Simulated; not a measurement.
# ZrO2: Te on an O site

Computed with DFT PBE, scalar-relativistic, plane waves, PAW. (420 eV cutoff, 2×2×2 k-mesh, shifted by half a step, Gaussian smearing of 0.01 eV, no spin polarisation)

Host crystal, relaxed:

```yaml
crystal:
  lattice:
    - [3.62100, 0.00000, 0.00000]
    - [0.00000, 3.62100, 0.00000]
    - [0.00000, 0.00000, 5.28244]
  atoms:
    - { symbol: Zr, position: [0.00000, 0.00000, 0.00000] }
    - { symbol: Zr, position: [0.50000, 0.50000, 0.50000] }
    - { symbol: O, position: [0.00000, 0.50000, 0.30719] }
    - { symbol: O, position: [0.00000, 0.50000, 0.80719] }
    - { symbol: O, position: [0.50000, 0.00000, 0.69281] }
    - { symbol: O, position: [0.50000, 0.00000, 0.19281] }
```

Supercell of 48 atoms, rows in host cell vectors: 0 -2 1; -2 0 -1; 2 0 -1. Atoms relax at the host's cell, keeping the symmetry that the supercell leaves at the site. The cell is small, so energies carry finite-size errors of tenths of an eV. The host's Kohn–Sham gap is 4.03 eV.

Spin-orbit coupling is left out, which matters for the bands and energies of heavy elements.

Defect: Te on an O site at (0.000, 0.500, 0.307) of the host cell, charge 0.

Task: Give the relaxed supercell.

Result:
```
Zr Te O
1.0
     0.00000   -7.24200    5.28244
    -7.24200    0.00000   -5.28244
     7.24200    0.00000   -5.28244
Zr Te O
16 1 31
Cartesian
  3.7804 0.1136 -5.2198
  -3.4616 -3.7346 0.0627
  0.0000 -0.0163 -5.1734
  0.0000 0.0485 -11.0181
  0.0000 -3.6695 -0.4532
  0.0000 -3.6047 -5.1734
  -3.7804 0.1136 -5.2198
  3.4616 -3.7346 0.0627
  5.1498 -1.8105 -2.0716
  -1.7940 -5.4024 2.6151
  1.8366 -1.8105 -2.7909
  -5.1498 -1.8105 -2.0716
  1.7940 -5.4024 2.6151
  1.7940 -5.4606 -2.6673
  -1.8366 -1.8105 -2.7909
  -1.7940 -5.4606 -2.6673
  0.0000 -1.8105 -9.0500
  0.0000 -5.9975 1.7951
  3.8455 -1.8105 -3.5638
  -3.8455 -1.8105 -3.5638
  -3.6210 -5.4315 -3.6687
  3.6210 -5.4315 -3.6687
  0.0000 -1.8105 -3.7784
  0.0000 -4.8655 -3.4874
  -3.7983 -1.8105 -6.1356
  3.6210 -5.4315 -1.0610
  0.0000 -1.8105 -1.4010
  0.0000 -1.8105 -6.2448
  0.0000 -5.2801 -6.3991
  0.0000 -5.5829 -1.1167
  3.7983 -1.8105 -6.1356
  -3.6210 -5.4315 -1.0610
  -1.8963 0.0770 -6.7905
  5.3457 -3.6980 -1.5081
  1.8406 -0.0034 -1.6510
  1.8963 0.0770 -6.7905
  -5.3457 -3.6980 -1.5081
  1.8406 -3.6176 -1.6510
  -1.8406 -0.0034 -1.6510
  -1.8406 -3.6176 -1.6510
  -1.6410 -4.1594 0.8694
  -1.9377 -7.4300 1.0031
  1.9377 -3.4330 -4.2793
  1.6410 -4.1594 0.8694
  1.9377 -7.4300 1.0031
  -5.6010 -6.7036 0.8694
  -1.9377 -3.4330 -4.2793
  5.6010 -6.7036 0.8694
```
Around the defect: 2 Zr at 2.69 Å, 2 Zr at 2.71 Å, 1 O at 2.81 Å, 1 O at 2.92 Å, 4 O at 2.94 Å. The run ended with a moment of 0.00 μB (no spin polarisation).

Wall time of the runs with 48 atoms in the input, where recorded: PBE single point, 7.9 s on 4 threads of AMD EPYC 7R43 (Zen 3); PBE relaxation, 8 min on 4 threads of Arm Neoverse V1. Launch command: `dft run input.yaml --threads 4 --pin off --max-ram 6144MiB --backend cpu --events-out ev --progress --plain --runs-dir out`. The times give a sense of scale, and aren't a controlled comparison. The machines were shared, so the times are rough. The program was a development build.
